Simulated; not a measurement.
SiI3: input, output and frames of a trajectory

These are results of DFT PBE+D3(BJ), scalar-relativistic, plane waves, PAW, not measurements. Settings: plane waves to 420 eV, k-mesh 2×1×1 (shifted by 0.5, 0.0, 0.0 steps), Fermi–Dirac smearing 0.16 eV. The mesh is coarse. No spin polarisation.

16 atoms, starting at 1.06 times the perfect crystal's volume (space group R-3, the cell as given, not relaxed at this level); Langevin thermostat at 1800 K (friction 0.05 fs⁻¹), fixed cell; 35 steps of 3 fs. The run is short and not equilibrated.

Self-consistency was reached.

It took 90 s on 4 threads of Intel(R) Xeon(R) Platinum 8259CL CPU @ 2.50GHz (Skylake/Cascade Lake), with other jobs on the host, peak memory 1 GiB.

Command:
```bash
dft run input.yaml --threads 4 --pin off --max-ram 5120MiB --backend cpu --events-out ev --progress --plain --runs-dir out
```

Input:
```yaml
crystal:
  lattice:
    - [-3.6418532835, -6.3078749207, 0.0]
    - [-3.6418532835, 2.1026249736, 7.5495498094]
    - [-7.2837065669, 4.2052499471, -7.5495498094]
  atoms:
    - { symbol: Si, position: [0.5, 0.39496, 0.55252] }
    - { symbol: Si, position: [0.0, 0.89496, 0.05252] }
    - { symbol: Si, position: [0.5, 0.60504, 0.44748] }
    - { symbol: Si, position: [0.0, 0.10504, 0.94748] }
    - { symbol: I, position: [0.676745, 0.825475, 0.082815] }
    - { symbol: I, position: [0.176745, 0.325475, 0.582815] }
    - { symbol: I, position: [0.166075, 0.668295, 0.925635] }
    - { symbol: I, position: [0.666075, 0.168295, 0.425635] }
    - { symbol: I, position: [0.65718, 0.49155, 0.74889] }
    - { symbol: I, position: [0.15718, 0.99155, 0.24889] }
    - { symbol: I, position: [0.323255, 0.174525, 0.917185] }
    - { symbol: I, position: [0.823255, 0.674525, 0.417185] }
    - { symbol: I, position: [0.833925, 0.331705, 0.074365] }
    - { symbol: I, position: [0.333925, 0.831705, 0.574365] }
    - { symbol: I, position: [0.34282, 0.50845, 0.25111] }
    - { symbol: I, position: [0.84282, 0.00845, 0.75111] }
basis:
  ecutwfc: 420
kpoints:
  mp_grid: { grid: [2, 1, 1], shift: [0.5, 0.0, 0.0] }
hamiltonian:
  xc: pbe
  dispersion: d3bj
scf:
  occupations: { method: fermi_dirac, width: 0.1551 }
  lower_state_search: "off"
  convergence: { dr2_threshold: 1.0e-07 }
output:
  forces: true
  stress: true
md:
  timestep: 3.0
  n_steps: 35
  ensemble: nvt_langevin
  temperature: 1800.0
  initial_velocities: maxwell_boltzmann
  seed: 82324
  friction: 0.05
```

Output (its end):
```
...
SCF converged after 8 iterations
Free energy (F): -92705.587004 eV
Harris-Foulkes:  -92705.587004 eV  (|F-HF|=5.63e-9)
Internal energy: -92705.558117 eV  (E = F + TS)
E sigma→0 (E₀):  -92705.572561 eV
Entropy (-TS):   -0.028887 eV (-1.805 meV/atom)
Fermi energy:    4.061705 eV
--- Per-component energies (eV) ---
  E_band       = -5051.069833
  E_kinetic    = 2422.180732
  E_local      = -27140.358236  (includes V_loc(G=0)·N_el)
  E_nonlocal   = -991.893418
  E_hartree    = 13690.311162
  E_xc         = -1751.138337
  E_vxc        = -1720.891795  (∫ρ·V_xc dr)
  E_paw        = -59841.111948  (= ΣΔE_a)
  E_vpaw       = -5000.730078  (= ΣTr[D̂ρ^β])
  E_aug_tail   = -0.000070  (compensation charges beyond the density's cutoff)
  E_ewald      = -19089.547911
  E_disp       = -4.000091  (pairwise vdW)
  E_smearing   = -0.028887  (= −TS)
  E_closure    = -0.000000  (closes the sum)
  Σ components = -92705.587004   (vs F -92705.587004, Δ=0.00e0)
--- Forces (eV/Å), atoms counted from 1 ---
  atom   1  Si     1.39901732    -1.10583527    -0.60835505
  atom   2  Si     0.04993128     0.12855354    -0.39082710
  atom   3  Si    -1.61348749     1.17415857     0.09204486
  atom   4  Si     2.33775974    -1.00005159     0.73560381
  atom   5  I      0.11352048    -0.36921227    -0.26926178
  atom   6  I     -0.15292689     0.41894776     0.07452041
  atom   7  I     -1.00896131     1.57716006    -0.00438089
  atom   8  I     -0.64074237     0.33018251    -0.04255851
  atom   9  I     -0.12455360    -0.28524676     0.10353414
  atom  10  I      0.93602262    -0.21659917     0.10630062
  atom  11  I     -0.68712987    -0.86765808     0.34863460
  atom  12  I     -0.19418803    -0.48445503     0.06168410
  atom  13  I     -0.82583958     1.12241211     0.23403346
  atom  14  I      1.05427836    -0.60105628     0.11585804
  atom  15  I      0.23434926     0.17486899     0.13702403
  atom  16  I     -0.87706179     0.00383070    -0.69386123
  max |Σ_I F_I| component: 1.19e-5 eV/Å
--- Stress (GPa, compression-positive) ---
       -1.144739       0.835170      -0.877869
        0.835170       0.120207      -0.001669
       -0.877869      -0.001669       0.624343
  P = ⅓ Tr σ = -0.1334 GPa (-1.334 kbar)
--- MD trajectory: 35 steps, t = 0.0 → 105.0 fs ---
  final state: T = 2238.1 K   F+E_penalty+E_count = -92705.58700429 eV   E_kin = 4.628837 eV
```

Frames along the run (Å, eV/Å; dE is the potential energy from the first frame):

```xyz
16
Lattice="-3.642 -6.308 0.000 -3.642 2.103 7.550 -7.284 4.205 -7.550" Properties=species:S:1:pos:R:3:forces:R:3 pbc="T T T" time_fs=0.00 dE_eV=0.0000 T_K=1688
Si   -7.284    0.000   -1.190    0.047    0.005    0.011
Si   -3.642    2.103    6.360    0.047    0.005    0.011
Si   -7.284    0.000    1.190   -0.047   -0.005   -0.011
Si   -7.284    4.205   -6.360   -0.047   -0.005   -0.011
I    -6.074   -2.185    5.607   -0.073   -0.207    0.027
I    -6.074    2.020   -1.943   -0.073   -0.207    0.027
I    -9.781    4.250   -1.943   -0.114    0.347    0.043
I    -6.139   -2.058   -1.943   -0.114    0.347    0.043
I    -9.638    0.037   -1.943    0.257    0.032    0.099
I    -5.996    2.140    5.607    0.257    0.032    0.099
I    -8.493    2.185   -5.607    0.073    0.207   -0.027
I    -8.493   -2.020    1.943    0.073    0.207   -0.027
I    -4.787   -4.250    1.943    0.114   -0.347   -0.043
I    -8.429    2.058    1.943    0.114   -0.347   -0.043
I    -4.929   -0.037    1.943   -0.257   -0.032   -0.099
I    -8.571   -2.140   -5.607   -0.257   -0.032   -0.099
16
Lattice="-3.642 -6.308 0.000 -3.642 2.103 7.550 -7.284 4.205 -7.550" Properties=species:S:1:pos:R:3:forces:R:3 pbc="T T T" time_fs=9.00 dE_eV=0.2769 T_K=1516
Si   -7.304    0.040   -1.249    0.371   -0.141    0.851
Si   -3.582    2.120    6.208   -1.236   -0.522    1.513
Si   -7.219   -0.019    1.172   -0.698    0.335   -0.580
Si   -7.360    4.182   -6.401    0.720    0.649   -0.660
I    -6.113   -2.191    5.606    0.486    0.695   -0.388
I    -6.077    2.044   -1.935    0.006   -0.042   -0.120
I    -9.765    4.256   -1.929    0.150   -0.093   -0.239
I    -6.175   -2.043   -1.874    0.053    0.123   -0.208
I    -9.629    0.015   -1.944   -0.150    0.106   -0.068
I    -6.024    2.131    5.598    0.543    0.022   -0.002
I    -8.463    2.167   -5.611   -0.180   -0.050    0.082
I    -8.494   -1.977    1.920   -0.012   -0.028    0.056
I    -4.782   -4.181    1.909    0.160   -0.690   -0.117
I    -8.435    2.037    1.884    0.231   -0.331    0.021
I    -4.920   -0.081    1.933    0.202    0.007    0.044
I    -8.577   -2.129   -5.637   -0.645   -0.038   -0.185
16
Lattice="-3.642 -6.308 0.000 -3.642 2.103 7.550 -7.284 4.205 -7.550" Properties=species:S:1:pos:R:3:forces:R:3 pbc="T T T" time_fs=15.00 dE_eV=0.6909 T_K=1420
Si   -7.314    0.111   -1.219    0.279   -0.833    0.425
Si   -3.537    2.112    6.142   -2.192   -0.670    2.298
Si   -7.192   -0.064    1.141   -0.868    0.782   -0.167
Si   -7.376    4.157   -6.352    0.958    1.218   -1.350
I    -6.137   -2.203    5.604    0.843    1.340   -0.602
I    -6.083    2.058   -1.919    0.182    0.289   -0.205
I    -9.750    4.266   -1.920    0.408   -0.588   -0.425
I    -6.190   -2.015   -1.850   -0.028    0.307   -0.186
I    -9.637    0.024   -1.944   -0.065    0.155   -0.010
I    -6.036    2.138    5.573    0.796   -0.023    0.000
I    -8.477    2.164   -5.616   -0.328   -0.334    0.272
I    -8.506   -1.963    1.900   -0.090   -0.211    0.085
I    -4.768   -4.133    1.902    0.190   -0.891   -0.092
I    -8.441    2.024    1.840    0.347   -0.459    0.015
I    -4.914   -0.117    1.939    0.252    0.026    0.034
I    -8.566   -2.095   -5.649   -0.683   -0.108   -0.092
16
Lattice="-3.642 -6.308 0.000 -3.642 2.103 7.550 -7.284 4.205 -7.550" Properties=species:S:1:pos:R:3:forces:R:3 pbc="T T T" time_fs=24.00 dE_eV=1.1329 T_K=899
Si   -7.314    0.223   -1.189   -0.195   -2.076    0.229
Si   -3.520    2.107    6.086   -2.738   -1.085    2.628
Si   -7.194   -0.063    1.124   -0.634    0.802    0.063
Si   -7.335    4.152   -6.330    0.480    1.235   -1.520
I    -6.179   -2.210    5.611    1.174    2.015   -0.792
I    -6.076    2.056   -1.914    0.702    1.158   -0.487
I    -9.706    4.274   -1.889    0.493   -0.800   -0.526
I    -6.199   -1.956   -1.857   -0.109    0.512   -0.102
I    -9.630    0.034   -1.957    0.002    0.235    0.048
I    -6.057    2.138    5.538    0.981   -0.085    0.026
I    -8.484    2.156   -5.598   -0.170   -0.117    0.242
I    -8.496   -1.945    1.880   -0.221   -0.392    0.106
I    -4.754   -4.092    1.876    0.271   -1.063   -0.070
I    -8.444    2.004    1.803    0.227   -0.233    0.136
I    -4.928   -0.144    1.961    0.243    0.071   -0.009
I    -8.545   -2.044   -5.674   -0.509   -0.177    0.027
16
Lattice="-3.642 -6.308 0.000 -3.642 2.103 7.550 -7.284 4.205 -7.550" Properties=species:S:1:pos:R:3:forces:R:3 pbc="T T T" time_fs=33.00 dE_eV=0.9037 T_K=2059
Si   -7.301    0.226   -1.136   -0.383   -1.962   -0.418
Si   -3.624    2.051    6.061   -1.419   -0.690    2.284
Si   -7.204    0.024    1.137   -0.498   -0.560    0.460
Si   -7.299    4.158   -6.403    0.044    1.073   -1.214
I    -6.189   -2.238    5.617    0.709    1.135   -0.612
I    -6.037    2.031   -1.880    0.737    1.287   -0.519
I    -9.648    4.225   -1.861    0.004   -0.126   -0.410
I    -6.190   -1.905   -1.890   -0.053    0.372   -0.042
I    -9.610    0.044   -1.959    0.071    0.246    0.113
I    -6.109    2.122    5.520    0.871   -0.146    0.004
I    -8.473    2.172   -5.607   -0.046    0.035    0.171
I    -8.504   -1.949    1.867    0.062    0.042   -0.053
I    -4.761   -4.088    1.815    0.344   -1.138   -0.125
I    -8.462    1.970    1.787   -0.198    0.528    0.417
I    -4.944   -0.153    1.969    0.278    0.124    0.015
I    -8.539   -2.004   -5.681   -0.523   -0.220   -0.072
16
Lattice="-3.642 -6.308 0.000 -3.642 2.103 7.550 -7.284 4.205 -7.550" Properties=species:S:1:pos:R:3:forces:R:3 pbc="T T T" time_fs=39.00 dE_eV=0.9266 T_K=2231
Si   -7.314    0.209   -1.097   -0.078   -1.676   -0.734
Si   -3.733    2.026    6.058    0.061   -0.713    2.103
Si   -7.236    0.070    1.166    0.257   -1.367    0.340
Si   -7.224    4.140   -6.434   -0.903    1.137   -1.248
I    -6.198   -2.259    5.617    0.390    0.599   -0.527
I    -6.015    2.008   -1.857    0.616    1.157   -0.443
I    -9.617    4.172   -1.842   -0.495    0.511   -0.317
I    -6.161   -1.881   -1.907   -0.118    0.338    0.021
I    -9.595    0.072   -1.955   -0.085    0.171    0.063
I    -6.144    2.111    5.513    0.501   -0.153   -0.053
I    -8.468    2.201   -5.625   -0.029   -0.034    0.192
I    -8.486   -1.942    1.844   -0.038   -0.062    0.023
I    -4.749   -4.101    1.785    0.431   -1.175   -0.155
I    -8.481    1.946    1.783   -0.683    1.297    0.705
I    -4.950   -0.160    1.962    0.123    0.190   -0.009
I    -8.555   -1.994   -5.683    0.050   -0.219    0.038
16
Lattice="-3.642 -6.308 0.000 -3.642 2.103 7.550 -7.284 4.205 -7.550" Properties=species:S:1:pos:R:3:forces:R:3 pbc="T T T" time_fs=48.00 dE_eV=1.0331 T_K=1950
Si   -7.319    0.157   -1.112   -0.199   -0.649   -0.612
Si   -3.809    1.964    6.078    1.113   -0.334    1.898
Si   -7.242    0.057    1.153    0.464   -1.228    0.379
Si   -7.154    4.140   -6.446   -2.060    1.137   -1.566
I    -6.221   -2.285    5.607    0.071    0.100   -0.442
I    -5.993    1.995   -1.838    0.376    0.904   -0.306
I    -9.582    4.111   -1.828   -0.777    0.818   -0.256
I    -6.151   -1.822   -1.901    0.156   -0.371   -0.257
I    -9.612    0.113   -1.962    0.003    0.071    0.079
I    -6.178    2.073    5.498    0.303   -0.153   -0.062
I    -8.446    2.251   -5.651   -0.147   -0.288    0.318
I    -8.458   -1.946    1.846   -0.175   -0.290    0.069
I    -4.705   -4.117    1.768    0.390   -1.094   -0.183
I    -8.541    1.892    1.793   -0.631    1.286    0.697
I    -4.946   -0.197    1.969   -0.028    0.272   -0.075
I    -8.596   -1.950   -5.669    1.140   -0.183    0.320
16
Lattice="-3.642 -6.308 0.000 -3.642 2.103 7.550 -7.284 4.205 -7.550" Properties=species:S:1:pos:R:3:forces:R:3 pbc="T T T" time_fs=57.00 dE_eV=1.4551 T_K=1919
Si   -7.298    0.022   -1.117   -1.350    2.170    0.381
Si   -3.822    1.898    6.100    1.142   -0.115    1.675
Si   -7.173   -0.030    1.201   -0.782    0.387   -0.487
Si   -7.122    4.151   -6.445   -2.807    1.043   -1.940
I    -6.251   -2.314    5.599   -0.020   -0.052   -0.436
I    -5.984    1.983   -1.838   -0.082    0.271   -0.039
I    -9.548    4.056   -1.818   -0.911    0.966   -0.208
I    -6.144   -1.774   -1.871    1.291   -2.427   -1.162
I    -9.649    0.157   -1.982    0.560   -0.124    0.287
I    -6.216    2.026    5.486    0.603   -0.151    0.017
I    -8.429    2.287   -5.686   -0.319   -0.553    0.472
I    -8.446   -1.932    1.845   -0.551   -1.003    0.357
I    -4.653   -4.123    1.765    0.228   -0.961   -0.196
I    -8.605    1.844    1.793    0.095    0.450    0.402
I    -4.936   -0.244    1.953    0.778    0.224    0.262
I    -8.635   -1.900   -5.661    2.127   -0.126    0.614
16
Lattice="-3.642 -6.308 0.000 -3.642 2.103 7.550 -7.284 4.205 -7.550" Properties=species:S:1:pos:R:3:forces:R:3 pbc="T T T" time_fs=66.00 dE_eV=1.5323 T_K=1603
Si   -7.340   -0.012   -1.054   -1.220    2.840    0.104
Si   -3.752    1.894    6.162    0.254   -0.326    0.576
Si   -7.166   -0.084    1.253   -0.674    1.674   -0.862
Si   -7.216    4.221   -6.510   -0.984    0.531   -0.868
I    -6.269   -2.293    5.583    0.007   -0.085   -0.382
I    -5.988    1.990   -1.854   -0.363   -0.106    0.191
I    -9.488    4.002   -1.823   -1.068    1.349   -0.005
I    -6.138   -1.745   -1.846    1.372   -2.619   -1.324
I    -9.677    0.233   -1.978    0.672   -0.301    0.366
I    -6.261    1.974    5.463    1.399   -0.139    0.263
I    -8.439    2.324   -5.702   -0.376   -0.560    0.393
I    -8.428   -1.909    1.836   -1.238   -2.113    0.751
I    -4.620   -4.141    1.748   -0.175   -0.394   -0.135
I    -8.650    1.809    1.793    0.327    0.287    0.399
I    -4.921   -0.274    1.911    1.076    0.213    0.386
I    -8.659   -1.898   -5.657    0.989   -0.252    0.148
16
Lattice="-3.642 -6.308 0.000 -3.642 2.103 7.550 -7.284 4.205 -7.550" Properties=species:S:1:pos:R:3:forces:R:3 pbc="T T T" time_fs=72.00 dE_eV=1.5266 T_K=1587
Si   -7.400    0.061   -0.994    0.069    1.405   -0.483
Si   -3.710    1.859    6.179    0.065   -0.190   -0.064
Si   -7.198   -0.084    1.324    0.251    2.078   -1.241
Si   -7.255    4.261   -6.562   -0.542    0.063   -0.202
I    -6.273   -2.284    5.599   -0.006   -0.201   -0.356
I    -5.972    2.012   -1.850   -0.488   -0.193    0.280
I    -9.436    3.961   -1.833   -1.125    1.516    0.090
I    -6.125   -1.744   -1.825    0.417   -1.209   -0.695
I    -9.688    0.258   -1.986    0.535   -0.302    0.350
I    -6.245    1.956    5.443    1.517   -0.198    0.330
I    -8.447    2.341   -5.710   -0.335   -0.443    0.292
I    -8.420   -1.908    1.828   -1.640   -2.791    0.924
I    -4.622   -4.152    1.764   -0.303   -0.137   -0.142
I    -8.673    1.790    1.800    0.133    0.586    0.575
I    -4.905   -0.289    1.902    0.695    0.253    0.294
I    -8.682   -1.925   -5.668    0.758   -0.235    0.049
16
Lattice="-3.642 -6.308 0.000 -3.642 2.103 7.550 -7.284 4.205 -7.550" Properties=species:S:1:pos:R:3:forces:R:3 pbc="T T T" time_fs=81.00 dE_eV=1.8001 T_K=1278
Si   -7.498    0.173   -0.939    1.552    0.040   -0.421
Si   -3.692    1.853    6.146   -0.007   -0.229    0.073
Si   -7.228   -0.068    1.427    0.875    1.906   -1.895
Si   -7.362    4.299   -6.601    0.737   -0.173   -0.204
I    -6.287   -2.272    5.634    0.088   -0.105   -0.442
I    -5.967    2.031   -1.857   -0.600   -0.212    0.341
I    -9.397    3.933   -1.816   -1.151    1.652    0.082
I    -6.118   -1.750   -1.780   -0.335   -0.085   -0.230
I    -9.690    0.284   -2.013    0.091   -0.276    0.203
I    -6.211    1.935    5.417    1.365   -0.230    0.267
I    -8.451    2.369   -5.737   -0.649   -0.844    0.451
I    -8.414   -1.922    1.850   -1.669   -2.974    0.909
I    -4.623   -4.160    1.804   -0.561    0.351   -0.018
I    -8.705    1.766    1.810   -0.220    1.078    0.838
I    -4.878   -0.283    1.882    0.310    0.291    0.245
I    -8.718   -1.970   -5.670    0.174   -0.190   -0.200
16
Lattice="-3.642 -6.308 0.000 -3.642 2.103 7.550 -7.284 4.205 -7.550" Properties=species:S:1:pos:R:3:forces:R:3 pbc="T T T" time_fs=90.00 dE_eV=1.8781 T_K=1570
Si   -7.503    0.268   -0.926    1.703   -0.647   -0.399
Si   -3.711    1.840    6.200    0.247   -0.279   -1.754
Si   -7.199   -0.051    1.436   -0.214    1.465   -1.606
Si   -7.448    4.295   -6.704    1.305    0.382    1.795
I    -6.300   -2.272    5.648    0.027   -0.264   -0.315
I    -5.953    2.020   -1.880   -0.476    0.050    0.282
I    -9.410    3.923   -1.792   -1.189    1.704    0.165
I    -6.094   -1.737   -1.762   -0.558    0.211   -0.070
I    -9.667    0.308   -2.046    0.031   -0.275    0.192
I    -6.179    1.919    5.413    1.190   -0.237    0.284
I    -8.466    2.386   -5.760   -0.823   -1.086    0.495
I    -8.410   -1.956    1.885   -0.967   -1.852    0.608
I    -4.656   -4.174    1.827   -0.478    0.177   -0.179
I    -8.778    1.786    1.817    0.241    0.482    0.710
I    -4.847   -0.254    1.878    0.248    0.275    0.259
I    -8.752   -2.023   -5.683   -0.289   -0.106   -0.467
16
Lattice="-3.642 -6.308 0.000 -3.642 2.103 7.550 -7.284 4.205 -7.550" Properties=species:S:1:pos:R:3:forces:R:3 pbc="T T T" time_fs=96.00 dE_eV=1.8330 T_K=2072
Si   -7.469    0.326   -0.930    1.208   -1.043   -0.783
Si   -3.699    1.822    6.174    0.302   -0.155   -1.974
Si   -7.181   -0.065    1.370   -0.726    1.281   -0.795
Si   -7.521    4.289   -6.759    1.589    0.547    2.271
I    -6.319   -2.257    5.628    0.012   -0.391   -0.249
I    -5.943    2.020   -1.884   -0.268    0.297    0.180
I    -9.432    3.920   -1.773   -1.130    1.638    0.105
I    -6.077   -1.736   -1.753   -0.618    0.346   -0.007
I    -9.659    0.320   -2.055    0.264   -0.260    0.305
I    -6.156    1.892    5.401    1.066   -0.232    0.215
I    -8.493    2.392   -5.762   -0.865   -1.168    0.502
I    -8.398   -1.988    1.924   -0.590   -1.188    0.378
I    -4.693   -4.186    1.826   -0.457    0.144   -0.244
I    -8.808    1.799    1.835    0.590    0.004    0.489
I    -4.835   -0.228    1.894    0.142    0.250    0.190
I    -8.778   -2.039   -5.697   -0.519   -0.069   -0.583
16
Lattice="-3.642 -6.308 0.000 -3.642 2.103 7.550 -7.284 4.205 -7.550" Properties=species:S:1:pos:R:3:forces:R:3 pbc="T T T" time_fs=105.00 dE_eV=1.9175 T_K=2238
Si   -7.464    0.340   -0.987    1.399   -1.106   -0.608
Si   -3.708    1.805    6.085    0.050    0.129   -0.391
Si   -7.145   -0.113    1.262   -1.613    1.174    0.092
Si   -7.656    4.339   -6.770    2.338   -1.000    0.736
I    -6.355   -2.262    5.576    0.114   -0.369   -0.269
I    -5.921    2.027   -1.847   -0.153    0.419    0.075
I    -9.507    3.890   -1.757   -1.009    1.577   -0.004
I    -6.056   -1.740   -1.736   -0.641    0.330   -0.043
I    -9.623    0.333   -2.062   -0.125   -0.285    0.104
I    -6.159    1.864    5.334    0.936   -0.217    0.106
I    -8.557    2.373   -5.778   -0.687   -0.868    0.349
I    -8.395   -2.032    1.983   -0.194   -0.484    0.062
I    -4.768   -4.221    1.811   -0.826    1.122    0.234
I    -8.857    1.818    1.870    1.054   -0.601    0.116
I    -4.835   -0.193    1.901    0.234    0.175    0.137
I    -8.801   -2.041   -5.683   -0.877    0.004   -0.694
```